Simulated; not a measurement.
This script drives the program's Python interface.

The script, `na3scf6_reaction.py`:
```python
"""Reaction energy of Na3ScF6 from NaF and ScF3, after relaxing cells and atoms."""

from collections import Counter
import warnings

import dft as az
import numpy as np

PHASES = {
    "Na3ScF6 Fm-3m": (
        [(0.0, 4.215315, 4.215315), (4.215315, 0.0, 4.215315), (4.215315, 4.215315, 0.0)],
        [
            ("Na", (0.75, 0.75, 0.75)),
            ("Na", (0.25, 0.25, 0.25)),
            ("Na", (0.5, 0.5, 0.5)),
            ("Sc", (0.0, 0.0, 0.0)),
            ("F", (0.760996, 0.239004, 0.239004)),
            ("F", (0.239004, 0.239004, 0.760996)),
            ("F", (0.239004, 0.760996, 0.760996)),
            ("F", (0.239004, 0.760996, 0.239004)),
            ("F", (0.760996, 0.239004, 0.760996)),
            ("F", (0.760996, 0.760996, 0.239004)),
        ],
    ),
    "NaF Fm-3m": (
        [(0.0, 2.32, 2.32), (2.32, 0.0, 2.32), (2.32, 2.32, 0.0)],
        [
            ("Na", (0.0, 0.0, 0.0)),
            ("F", (0.5, 0.5, 0.5)),
        ],
    ),
    "ScF3 R-3c": (
        [(2.622225, 1.513942, 4.703074), (-2.622225, 1.513942, 4.703074), (0.0, -3.027884, 4.703074)],
        [
            ("Sc", (0.0, 0.0, 0.0)),
            ("Sc", (0.5, 0.5, 0.5)),
            ("F", (0.8523, 0.25, 0.6477)),
            ("F", (0.6477, 0.8523, 0.25)),
            ("F", (0.25, 0.6477, 0.8523)),
            ("F", (0.1477, 0.75, 0.3523)),
            ("F", (0.3523, 0.1477, 0.75)),
            ("F", (0.75, 0.3523, 0.1477)),
        ],
    ),
}


def build(vectors, sites):
    crystal = az.Crystal(lattice=az.Lattice.of(vectors))
    for symbol, position in sites:
        crystal = crystal.atom(symbol, position)
    return crystal


def ground_state(name, crystal):
    calc = (
        crystal.calculation()
        .functional("r2SCAN")
        .basis(550)
        .kpoints(spacing=0.4)
        .occupations("fixed")
        .stress()
    )
    calc = calc.relax(force_tolerance=0.02, cell=True)
    return calc.run(threads=1)


def counts(outcome):
    return Counter(site.symbol for site in outcome.lattice.sites)


def volume_per_atom(outcome):
    return abs(np.linalg.det(outcome.lattice.cell_ang)) / len(outcome.lattice.sites)

warnings.simplefilter("ignore", az.DeckWarning)

phases = {name: build(*cell) for name, cell in PHASES.items()}

done = {}
for name, crystal in phases.items():
    done[name] = ground_state(name, crystal)
    print(f"{name}: {done[name].report['free_energy_ev']:.4f} eV, {len(done[name].lattice.sites)} atoms")

# balance the reaction cell by cell
elements = sorted(counts(done["Na3ScF6 Fm-3m"]))
matrix = np.array([[counts(done[name])[e] for name in ("NaF Fm-3m", "ScF3 R-3c")] for e in elements], float)
x = np.linalg.lstsq(matrix, [counts(done["Na3ScF6 Fm-3m"])[e] for e in elements], rcond=None)[0]
energy = done["Na3ScF6 Fm-3m"].report["free_energy_ev"] - sum(k * done[name].report["free_energy_ev"] for k, name in zip(x, ("NaF Fm-3m", "ScF3 R-3c")))
n = len(done["Na3ScF6 Fm-3m"].lattice.sites)
before = sum(k * len(done[name].lattice.sites) * volume_per_atom(done[name]) for k, name in zip(x, ("NaF Fm-3m", "ScF3 R-3c"))) / n
print(f"{x[0]:.3f} cells of NaF Fm-3m + {x[1]:.3f} cells of ScF3 R-3c -> 1 cell of Na3ScF6 Fm-3m")
print(f"reaction energy {1000 * energy / n:+.1f} meV/atom ({96.4853 * energy / n:+.2f} kJ per mole of atoms)")
print(f"volume per atom {before:.3f} -> {volume_per_atom(done['Na3ScF6 Fm-3m']):.3f} A^3")
```

It is started by `python na3scf6_reaction.py`. Estimate its wall time and peak memory on 1 thread of Intel(R) Xeon(R) 6975P-C (Granite Rapids), on a shared host.

It took about 110 s, with a peak of 1 GiB, for 3 runs of the engine.

Running `python na3scf6_reaction.py` prints:
```text
Na3ScF6 Fm-3m: -11481.6194 eV, 10 atoms
NaF Fm-3m: -2301.3751 eV, 2 atoms
ScF3 R-3c: -9156.4242 eV, 8 atoms
3.000 cells of NaF Fm-3m + 0.500 cells of ScF3 R-3c -> 1 cell of Na3ScF6 Fm-3m
reaction energy +71.8 meV/atom (+6.93 kJ per mole of atoms)
volume per atom 13.654 -> 14.246 A^3
```

The reaction energy is +71.8 meV an atom, so the product lies above the reactants. The volume per atom goes from 13.654 to 14.246 Å³ (+4.3 %).

Reading the output:
- Absolute energies stand on the zero of these potentials, so only differences at equal settings mean something.
- The run is spin-unpolarised.
- The cells come from databases of deposited and of computed structures, and not all need be stable phases.
- The reactants and the product are the structures named, not necessarily the lowest of each compound, so sign and change of volume hang on that choice. A semilocal functional's error on such energies is often 0.05 to 0.1 eV an atom, and 0.1 to 0.3 eV against gases such as O2 or F2.

(Lines on the test bed's own set-up are left out of the output.)
